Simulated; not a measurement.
# RuTe2 (Te2Ru-type): zero-pressure volume and bulk modulus with PBE + D4

The task here is to estimate one member of a computed series from the others.

Method: DFT PBE + D4, scalar-relativistic, plane waves, PAW.

2 further runs of the same task are left out: 1 that didn't finish, 1 set aside as unsound or not needed. Runs told in other sessions of the task aren't counted.

## The starting structure

It takes space group Pnnm (No. 58, orthorhombic). The conventional cell has a = 5.277 Å, b = 6.403 Å, c = 4.024 Å, α = 90.00°, β = 90.00°, γ = 90.00°. Te (site symmetry m) is surrounded by 3 Ru at 2.62 to 2.64 Å and 1 Te at 2.89 Å. Ru (site symmetry 2/m) is surrounded by 6 Te at 2.62 to 2.64 Å.

Structure file:

```xyz
6
Lattice="5.2774 0.0000 0.0000 0.0000 6.4026 0.0000 0.0000 0.0000 4.0236" Properties=species:S:1:pos:R:3 pbc="T T T"
Te    1.1647    2.3451    0.0000
Te    4.1127    4.0576    0.0000
Te    3.8034    0.8563    2.0118
Te    1.4740    5.5464    2.0118
Ru    0.0000    0.0000    0.0000
Ru    2.6387    3.2013    2.0118
```

At PBE, an earlier run found 3.96 GPa for this cell of 22.659 Å³/atom (4×4×6 mesh), gap on the mesh 0.46 eV, no moment left. The cell is compressed at this level.

The first run:

File input.yaml:

```yaml
crystal:
  lattice:
    - [5.2773783894, -9.0e-09, 0.0]
    - [-1.09e-08, 6.4026466218, 0.0]
    - [0.0, 0.0, 4.0235739407]
  atoms:
    - { symbol: Te, position: [0.2206953109, 0.3662653074, 0.0] }
    - { symbol: Te, position: [0.7793046891, 0.6337346926, 0.0] }
    - { symbol: Te, position: [0.7206953058, 0.1337347018, 0.5] }
    - { symbol: Te, position: [0.2793046942, 0.8662652982, 0.5] }
    - { symbol: Ru, position: [0.0, 0.0, 0.0], spin: 0.05 }
    - { symbol: Ru, position: [0.5, 0.5, 0.5], spin: -0.05 }
basis:
  ecutwfc: 420
  ecutrho_ratio: 4
kpoints:
  mp_grid: { grid: [4, 4, 6] }
hamiltonian:
  xc: pbe
  dispersion: d4
scf:
  occupations: { method: gaussian, width: 0.05 }
output:
  forces: true
  stress: true
  eigenvalues: true
  populations: true
magnetization:
  spin_polarized: true
relax:
  f_tol: 0.02
  max_steps: 40
  cell: { stress_tol: 0.2, fix: [volume] }
checkpoint:
  read: start.run
  write: ck
  compress: false
  write_wavefunctions: false
  write_every: 100000
```

start.run holds the state of a PBE run on this cell.

Command:

```
dft run input.yaml --threads 4 --pin off --max-ram 8192MiB --backend cpu --events-out ev --progress --plain --runs-dir out
```

Among the steps run: At the given cell; Stepping to 22.750 Å³/atom; Stepping to 22.708 Å³/atom; Volume × 0.98 of the new zero; Volume × 1.02 of the new zero; Volume × 0.96 of the new zero; Volume × 1.04 of the new zero.

One table of the session follows, with a row left open; its other results are not shown here.

It belongs to the step «Energy and pressure against volume». 

```
volume (Å³/atom)  energy (meV/atom)  pressure (GPa)
          21.799              14.52            5.34
          22.253               3.47            2.51
          22.708               0.00           -0.01
          23.162                  ?               ?
          23.616              12.47           -4.22
```

Q: Estimate the row for volume (Å³/atom) = 23.162 from the others.

Worked estimate for «energy (meV/atom)». A straight line through the neighbours (22.708, 0.00) and (23.616, 12.47) gives 0.00 + (12.47 − 0.00) × (23.162 − 22.708) / (23.616 − 22.708) = 6.24; a parabola fitted to 3 rows on both sides gives 3.00.

As computed: energy (meV/atom): 3.25; pressure (GPa): -2.24. In «energy (meV/atom)» the line misses by +2.99 and the parabola by -0.25.

To keep in mind: Warnings in the runs' records: seeded moment not kept, relaxed geometry near dispersion switch.

Time and hardware: 8 of the runs behind this (inputs of 6 atoms) took 20 to 59 s of wall time each (median 56 s), on 4 threads of Arm Neoverse V1. For example: PBE fixed-volume relaxation, 55 s. The hosts were shared, so the times are rough. The program was a development build.
